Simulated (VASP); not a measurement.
# Si (a cell with a defect) in VASP: further runs, part 2 of 2

VASP 6.6.1. The steps go on from the part before.

### 3 Single point, PBEsol, collinear spin, ferromagnetic start

The input, INCAR:

```
SYSTEM = Si
PREC = Accurate ; ENCUT = 350
EDIFF = 1E-5 ; ISMEAR = 0
SIGMA = 0.03 ; LREAL = Auto
LASPH = .True. ; NELM = 120
ALGO = Normal ; ISIF = 2
LWAVE = .False. ; LCHARG = .False.
ISPIN = 2 ; MAGMOM = 0 0 0 0 0 0 0 0 0 0 0 0.25 0.25 0.25 0 0 0 0 0 0.25 0 0 0
LORBIT = 11 ; NUPDOWN = 1
GGA = PS ; NBANDS = 67
NELECT = 91.0 ; KPAR = 4
```

The input, KPOINTS:

```
Automatic mesh
0
Gamma
  2 3 3
  0 0 0
```

The input, POSCAR:

```
Si
1.0
    0.0000000000      8.1555000000      8.1555000000
    5.4370000000      0.0000000000      5.4370000000
    5.4370000000      5.4370000000      0.0000000000
Si
23
Direct
    0.0000000000      0.0000000000      0.5000000000
    0.0000000000      0.5000000000      0.0000000000
    0.0000000000      0.5000000000      0.5000000000
    0.3333330000      0.0000000000      0.0000000000
    0.3333330000      0.0000000000      0.5000000000
    0.3333330000      0.5000000000      0.0000000000
    0.3333330000      0.5000000000      0.5000000000
    0.6666670000      0.0000000000      0.0000000000
    0.6666670000      0.0000000000      0.5000000000
    0.6666670000      0.5000000000      0.0000000000
    0.6666670000      0.5000000000      0.5000000000
    0.0833333333      0.1250000000      0.1250000000
    0.0833333333      0.1250000000      0.6250000000
    0.0833333333      0.6250000000      0.1250000000
    0.0833333333      0.6250000000      0.6250000000
    0.4166663333      0.1250000000      0.1250000000
    0.4166663333      0.1250000000      0.6250000000
    0.4166663333      0.6250000000      0.1250000000
    0.4166663333      0.6250000000      0.6250000000
    0.7500003333      0.1250000000      0.1250000000
    0.7500003333      0.1250000000      0.6250000000
    0.7500003333      0.6250000000      0.1250000000
    0.7500003333      0.6250000000      0.6250000000
```

Potentials or basis: VASP PAW PBE potentials, release 64 (Si).

Run with:

```
> cat potpaw_PBE.64/Si/POTCAR > POTCAR
> mpirun -np 4 vasp_std > vasp.out
```

OUTCAR:

```text
SYSTEM = Si
   PREC = Accurate
   ENCUT = 350
   EDIFF = 1E-5
   ISMEAR = 0
   LREAL = Auto
   LASPH = .True.
   NELM = 120
   ISIF = 2
   ISPIN = 2
   LORBIT = 11
   NUPDOWN = 1
   GGA = PS
   NELECT = 91.0

 ion  position               nearest neighbor table
   1  0.000  0.000  0.500-  21 2.35  13 2.35  15 2.35  12 2.35
   2  0.000  0.500  0.000-  22 2.35  14 2.35  12 2.35  15 2.35
   3  0.000  0.500  0.500-  23 2.35  15 2.35  13 2.35  14 2.35
   4  0.333  0.000  0.000-  12 2.35  16 2.35  18 2.35  17 2.35
   5  0.333  0.000  0.500-  13 2.35  17 2.35  19 2.35  16 2.35
   6  0.333  0.500  0.000-  14 2.35  18 2.35  16 2.35  19 2.35
   7  0.333  0.500  0.500-  15 2.35  19 2.35  17 2.35  18 2.35
   8  0.667  0.000  0.000-  20 2.35  21 2.35  22 2.35  16 2.35
   9  0.667  0.000  0.500-  21 2.35  20 2.35  23 2.35  17 2.35
  10  0.667  0.500  0.000-  22 2.35  20 2.35  23 2.35  18 2.35
  11  0.667  0.500  0.500-  23 2.35  22 2.35  21 2.35  19 2.35
  12  0.083  0.125  0.125-   4 2.35   2 2.35   1 2.35
  13  0.083  0.125  0.625-   5 2.35   1 2.35   3 2.35
  14  0.083  0.625  0.125-   6 2.35   2 2.35   3 2.35
  15  0.083  0.625  0.625-   7 2.35   3 2.35   1 2.35   2 2.35
  16  0.417  0.125  0.125-   4 2.35   6 2.35   5 2.35   8 2.35
  17  0.417  0.125  0.625-   5 2.35   7 2.35   4 2.35   9 2.35
  18  0.417  0.625  0.125-   6 2.35   4 2.35   7 2.35  10 2.35
[... 1220 lines left out ...]
  volume of cell :      482.17
      direct lattice vectors                 reciprocal lattice vectors
     0.000000000  8.155500000  8.155500000    -0.061308320  0.061308320  0.061308320
     5.437000000  0.000000000  5.437000000     0.091962479 -0.091962479  0.091962479
     5.437000000  5.437000000  0.000000000     0.091962479  0.091962479 -0.091962479

 POSITION                                       TOTAL-FORCE (eV/Angst)
 -----------------------------------------------------------------------------------
      2.71850      2.71850      0.00000         0.003419      0.045019     -0.239714
      2.71850      0.00000      2.71850         0.003419     -0.239714      0.045019
      5.43700      2.71850      2.71850         0.269726     -0.008196     -0.008196
      0.00000      2.71850      2.71850        -0.129994     -0.050008     -0.050008
      2.71850      5.43700      2.71850         0.111812      0.156051     -0.131629
      2.71850      2.71850      5.43700         0.111812     -0.131629      0.156051
[... 15 lines left out ...]
      4.07775      6.79625      9.51475         0.014956      0.009228     -0.083392
      6.79625      9.51475      9.51475        -0.014683     -0.012527     -0.012527
 -----------------------------------------------------------------------------------
    total drift:                                0.001296     -0.000460     -0.000460

  FREE ENERGIE OF THE ION-ELECTRON SYSTEM (eV)
  ---------------------------------------------------
  free  energy   TOTEN  =      -133.8132550189 eV

  energy  without entropy=     -133.8106648855  energy(sigma->0) =     -133.81195995

 total charge

# of ion       s       p       d       tot
------------------------------------------
    1        0.754   0.914   0.000   1.669
    2        0.754   0.914   0.000   1.669
    3        0.753   0.917   0.000   1.670
    4        0.756   0.918   0.000   1.674
    5        0.752   0.923   0.000   1.675
    6        0.752   0.923   0.000   1.675
[... 15 lines left out ...]
   22        0.752   0.926   0.000   1.677
   23        0.751   0.927   0.000   1.678
--------------------------------------------------
tot         17.497  20.752   0.000  38.248

 magnetization (x)

# of ion       s       p       d       tot
------------------------------------------
    1        0.002   0.003   0.000   0.004
    2        0.002   0.003   0.000   0.004
    3        0.001   0.003   0.000   0.004
    4        0.003   0.011   0.000   0.013
    5        0.001   0.007   0.000   0.008
    6        0.001   0.007   0.000   0.008
[... 15 lines left out ...]
   22        0.001   0.009   0.000   0.009
   23        0.001   0.009   0.000   0.010
--------------------------------------------------
tot          0.075   0.310   0.000   0.384
```

stdout:

```text
POSCAR found type information on POSCAR Si
 POSCAR found :  1 types and      23 ions
 scaLAPACK will be used
 -----------------------------------------------------------------------------
|                                                                             |
|                                                                             |
|     You enforced a specific xc type in the INCAR file but a different       |
|     I HOPE YOU KNOW WHAT YOU ARE DOING!                                     |
|                                                                             |
 -----------------------------------------------------------------------------

 LDA part: xc-table for (Slater+PW92), standard interpolation
 POSCAR, INCAR and KPOINTS ok, starting setup
 FFT: planning ... GRIDC
 FFT: planning ... GRID_SOFT
 FFT: planning ... GRID
 WAVECAR not read
 entering main loop
 the old and the new charge density differ
 old charge density:    92.00000 new   91.00000
BRMIX: very serious problems
 the old and the new charge density differ
 old charge density:    92.00000 new   91.00000
BRMIX: very serious problems
 the old and the new charge density differ
 old charge density:    92.00000 new   91.00000
BRMIX: very serious problems
 the old and the new charge density differ
 old charge density:    92.00000 new   91.00000
    0.164E+01
```

Run time: 1.9 min. Hardware: 4 MPI ranks of Intel Xeon Platinum 8259CL at 2.50GHz (Skylake/Cascade Lake), shared host; peak memory 0.61 GiB.

Results:

| Quantity | Value |
| --- | --- |
| Free energy | -133.8133 eV |
| Largest force | 0.450 eV/Å |
| Net moment | 1.00 μB per cell |
| Site moments | Si +0.00, +0.01, +0.06, +0.05, +0.07 μB |
| Valence electrons inside the program's atomic spheres | Si 1.67, 1.68, 1.61 |

Forces on the atoms (eV/Å):
```
Si   0.003  0.045 -0.240
Si   0.003 -0.240  0.045
Si   0.270 -0.008 -0.008
Si  -0.130 -0.050 -0.050
Si   0.112  0.156 -0.132
Si   0.112 -0.132  0.156
Si   0.021  0.004  0.004
Si  -0.214  0.280  0.280
Si  -0.171  0.204  0.164
Si  -0.171  0.164  0.204
Si   0.035 -0.012 -0.012
Si   0.130 -0.007 -0.007
Si  -0.051 -0.158  0.048
Si  -0.051  0.048 -0.158
Si  -0.038  0.016  0.016
Si   0.231 -0.085 -0.085
Si   0.000 -0.201  0.059
Si   0.000  0.059 -0.201
Si  -0.073  0.008  0.008
Si  -0.032 -0.005 -0.005
Si   0.015 -0.083  0.009
Si   0.015  0.009 -0.083
Si  -0.015 -0.013 -0.013
```

Caveat: the cell is charged against a uniform background, so pressure and absolute levels hang on convention; the PAW data sets were made with another functional, which shifts forces and pressure a little; the cell was measured hot, at 618 K; the total moment is fixed, so each spin has its own Fermi level.

### 4 Relaxation of the atoms, PBEsol, collinear spin, ferromagnetic start

The input, INCAR:

```
SYSTEM = Si
ALGO = Normal
EDIFF = 1E-5
EDIFFG = -0.03
ENCUT = 350
GGA = PS
IBRION = 2
ISIF = 2
ISMEAR = 0
ISPIN = 2
KPAR = 4
LASPH = .True.
LCHARG = .False.
LORBIT = 11
LREAL = Auto
LWAVE = .False.
MAGMOM = 0 0 0 0 0 0 0 0 0 0 0 0.75 0.75 0.75 0 0 0 0 0 0.75 0 0 0
NELECT = 91.0
NELM = 120
NSW = 40
PREC = Accurate
SIGMA = 0.03
```

The input, KPOINTS:

```
k-points
0
Gamma
  2 3 3
  0 0 0
```

POSCAR is that of step 3.

Run with:

```
> cat potpaw_PBE.64/Si/POTCAR > POTCAR
> mpirun -np 4 vasp_std > vasp.out
```

Wall time 21 min (4 MPI ranks of Intel Xeon Platinum 8259CL at 2.50GHz (Skylake/Cascade Lake), shared host); peak memory 0.64 GiB.

It converged, with:

```
Free energy                                           : -134.0414 eV
Energy gained by relaxing                             : 7.6 meV/atom
Ionic steps                                           : 25
Largest force after relaxing                          : 0.028 eV/Å
Band gap on the k mesh                                : none (metal or under the smearing width)
Net moment                                            : 0.00 μB per cell
Valence electrons inside the program's atomic spheres : Si 1.68, 1.69, 1.67, 1.62, 1.66
```

Forces on the atoms (eV/Å):
```
Si  -0.009 -0.002 -0.007
Si  -0.009 -0.007 -0.002
Si   0.009 -0.004 -0.004
Si   0.008 -0.005 -0.005
Si  -0.001  0.009  0.000
Si  -0.001  0.000  0.009
Si  -0.016  0.003  0.003
Si   0.017 -0.011 -0.011
Si  -0.009  0.000  0.004
Si  -0.009  0.004  0.000
Si   0.004  0.004  0.004
Si   0.020  0.004  0.004
Si  -0.003 -0.023  0.016
Si  -0.003  0.016 -0.023
Si  -0.014  0.000  0.000
Si  -0.001  0.005  0.005
Si   0.006 -0.001  0.000
Si   0.006  0.000 -0.001
Si  -0.002 -0.001 -0.001
Si   0.002  0.001  0.001
Si   0.003  0.006 -0.001
Si   0.003 -0.001  0.006
Si   0.002  0.003  0.003
```

Step by step:
```
step  energy change (eV)  largest force (eV/Å)  pressure (GPa)
   1              0.0000                0.5573           -4.27
   2             -0.0451                0.2120           -4.24
   3             -0.0556                0.2192           -4.20
   4             -0.0719                0.1802           -4.16
   5             -0.0776                0.1876           -4.12
   6             -0.0932                0.1748           -4.06
   7             -0.1055                0.2248           -3.95
   8             -0.1159                0.1782           -3.92
   9             -0.1333                0.1576           -3.84
  10             -0.1345                0.1767           -3.82
  11             -0.1422                0.1376           -3.82
  12             -0.1448                0.1344           -3.81
  13             -0.1516                0.1269           -3.81
  14             -0.1558                0.1269           -3.81
  15             -0.1626                0.0912           -3.80
  16             -0.1643                0.1195           -3.80
  17             -0.1677                0.0653           -3.78
  18             -0.1677                0.0642           -3.78
  19             -0.1692                0.0613           -3.75
  20             -0.1693                0.0685           -3.74
  21             -0.1707                0.0495           -3.70
  22             -0.1718                0.0645           -3.63
  23             -0.1731                0.0343           -3.59
  24             -0.1734                0.0378           -3.55
  25             -0.1740                0.0278           -3.52
```

Final structure:
```
Si
1.0
     0.00000    8.15550    8.15550
     5.43700    0.00000    5.43700
     5.43700    5.43700    0.00000
Si
23
Cartesian
  8.1758 10.8240 13.4893
  8.1758 13.4893 10.8240
  5.5570 10.8278 10.8278
  10.8396 8.2099 8.2099
  2.7242 5.4366 2.7267
  2.7242 2.7267 5.4366
  5.4440 5.4345 5.4345
  10.8730 10.9582 10.9582
  2.6753 8.1095 5.4769
  2.6753 5.4769 8.1095
  5.4615 8.1329 8.1329
  1.5304 1.5251 1.5251
  3.9424 3.8556 1.4936
  3.9424 1.4936 3.8556
  6.7893 4.0812 4.0812
  1.3541 4.1294 4.1294
  4.0748 6.7811 4.0974
  4.0748 4.0974 6.7811
  6.8213 6.7729 6.7729
  1.2303 6.9312 6.9312
  4.1132 9.4570 6.7436
  4.1132 6.7436 9.4570
  6.8653 9.4600 9.4600
```

Levels at points of the mesh, in eV from the Fermi level:
Spin up:
```csv
k point,band 41,band 42,band 43,band 44,band 45,band 46,band 47,band 48,band 49,band 50
"(0.00, 0.00, 0.00)",-0.81,-0.80,-0.54,-0.17,-0.16,0.58,0.90,1.08,1.14,1.20
"(0.50, 0.00, 0.00)",-1.06,-0.75,-0.72,-0.26,-0.24,-0.03,0.87,0.92,0.96,1.03
```
Spin down:
```tsv
k point	band 43	band 44	band 45	band 46	band 47	band 48
(0.00, 0.00, 0.00)	-0.54	-0.17	-0.16	0.58	0.90	1.08
(0.50, 0.00, 0.00)	-0.72	-0.26	-0.24	-0.03	0.87	0.92
```

Caveat: the cell is charged against a uniform background, so pressure and absolute levels hang on convention; the PAW data sets were made with another functional, which shifts forces and pressure a little.

### 5 Summary

```csv
task,fixed moment (μB),cell,moment (μB),largest force (eV/Å)
single point,3,as given,3.00,0.22
single point,1,as given,1.00,0.45
relaxation of the atoms,-,atoms relaxed,0.00,0.03
```

Alike in all rows: level PBEsol; potentials or basis VASP PAW PBE potentials, release 64 (Si); spin collinear, ferromagnetic start; k mesh 2 × 3 × 3; cutoff (eV) 350; smearing gaussian 0.03 eV.

Caveats: the cell is charged against a uniform background, so pressure and absolute levels hang on convention; the PAW data sets were made with another functional, which shifts forces and pressure a little; the cell was measured hot, at 618 K (some runs); the total moment is fixed, so each spin has its own Fermi level (some runs).

Absolute energies hang on the potentials; compare differences alone.
